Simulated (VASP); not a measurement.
**SiC (Moissanite 3C): relaxation of cell and atoms with PBE+TS**

SiC (Moissanite 3C):

```
Si C
1.0
     0.00000    2.17900    2.17900
     2.17900    0.00000    2.17900
     2.17900    2.17900    0.00000
Si C
1 1
Cartesian
  0.0000 0.0000 0.0000
  3.2685 3.2685 3.2685
```

| Item | Value |
| --- | --- |
| Program | VASP 6.6.1 |
| Task | relaxation of cell and atoms |
| Functional | PBE |
| Dispersion | TS |
| Potentials or basis | VASP PAW PBE potentials, release 64 (Si, C) |
| Cutoff | 600 eV |
| k mesh | 10 × 10 × 10 |
| Occupations | fermi-dirac, width 0.05 eV |
| Spin | no spin polarisation |
| Further INCAR settings | ALGO = Fast; EDIFF = 1e-06; IBRION = 2; EDIFFG = -0.02; NSW = 40; ISIF = 3 |

```yaml
Pressure_after_relaxing: 0.1 GPa
Band_gap_on_the_k_mesh: 1.36 eV, indirect (least direct gap 4.54 eV)
Hirshfeld_charges: Si +0.30; C -0.30 e
Dispersion_energy_per_atom: -0.255 eV
```

Final structure:
```cif
data_structure
_symmetry_space_group_name_H-M 'P 1'
_symmetry_Int_Tables_number 1
_cell_length_a 3.0816
_cell_length_b 3.0816
_cell_length_c 3.0816
_cell_angle_alpha 60.000
_cell_angle_beta 60.000
_cell_angle_gamma 60.000
_cell_volume 20.69
loop_
_atom_site_label
_atom_site_type_symbol
_atom_site_fract_x
_atom_site_fract_y
_atom_site_fract_z
_atom_site_occupancy
Si1 Si 0.00000 0.00000 0.00000 1
C1 C 0.75000 0.75000 0.75000 1
```

Levels at points of the mesh, in eV from the valence-band top:
| k point | band 2 | band 3 | band 4 | band 5 | band 6 | band 7 |
| --- | --- | --- | --- | --- | --- | --- |
| (0.00, 0.00, 0.00) | 0.00 | 0.00 | 0.00 | 6.23 | 7.31 | 7.31 |
| (0.50, 0.00, 0.00) | -8.53 | -1.05 | -1.05 | 5.43 | 7.23 | 7.23 |
| (0.50, 0.50, 0.00) | -7.79 | -3.18 | -3.18 | 1.36 | 4.32 | 14.03 |

It took 15 s on 1 thread of Intel(R) Xeon(R) Platinum 8375C CPU @ 2.90GHz (Ice Lake), on a shared host, peak memory 0.15 GiB.

Caveat: the relaxation stopped at its first step, so nothing moved. As with any semilocal functional, this PBE gap is likely too small.
